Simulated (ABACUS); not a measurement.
The system is InHg.

```
Hg In
1.0
     1.79600    1.03692    4.35733
    -1.79600    1.03692    4.35733
     0.00000   -2.07384    4.35733
Hg In
1 1
Direct
  0.00000 0.00000 0.00000
  0.50000 0.50000 0.50000
```

| Item | Value |
| --- | --- |
| Program | ABACUS 3.10.1 |
| Task | single point |
| Functional | PBE |
| Potentials or basis | PseudoDojo NC SR 0.4.1 PBE standard |
| Cutoff | 1361 eV |
| Density cutoff | 5442 eV |
| Basis | DZP LCAO (the cutoffs set its grid) |
| k mesh | 9 × 9 × 9 |
| Occupations | fermi-dirac, width 0.05 eV |
| Spin | no spin polarisation |

On this cell: pressure 5.3 GPa; largest force under 0.003 eV/Å; band gap on the k mesh none (metal or under the smearing width).

The same run follows on a disturbed copy (atoms moved at random, drawn with an rms of 0.05 Å):

```
Hg In
1.0
     1.79600    1.03692    4.35733
    -1.79600    1.03692    4.35733
     0.00000   -2.07384    4.35733
Hg In
1 1
Direct
  0.01401 0.99673 0.98986
  0.50145 0.49550 0.49316
```

**Question.** What changes?

**Answer.** The energy (extrapolated to zero smearing) moves by +3.2 meV/atom; pressure 5.4 GPa; largest force 0.257 eV/Å; band gap on the k mesh none (metal or under the smearing width).

Forces on the atoms (eV/Å):
```
Hg  -0.029 -0.031 -0.254
In   0.029  0.031  0.254
```

Stress tensor (GPa, compression positive):
```
 4.70 -0.03  0.02
-0.03  4.77  0.04
 0.02  0.04  6.76
```

Caveats: the atomic orbitals were generated for these runs and aren't a published set; the basis of atomic orbitals isn't converged, which shifts pressures, moduli and gaps.

Run times: of two timed runs behind this (PBE single point; inputs of 2 atoms), the shorter needed 9.7 s of wall time and the longer 13 s, on 4 MPI ranks of Intel Xeon Platinum 8581C (Emerald Rapids). Launch command: `OMP_NUM_THREADS=1 mpirun -np 4 abacus > log`. The hosts were shared, so the times are rough.
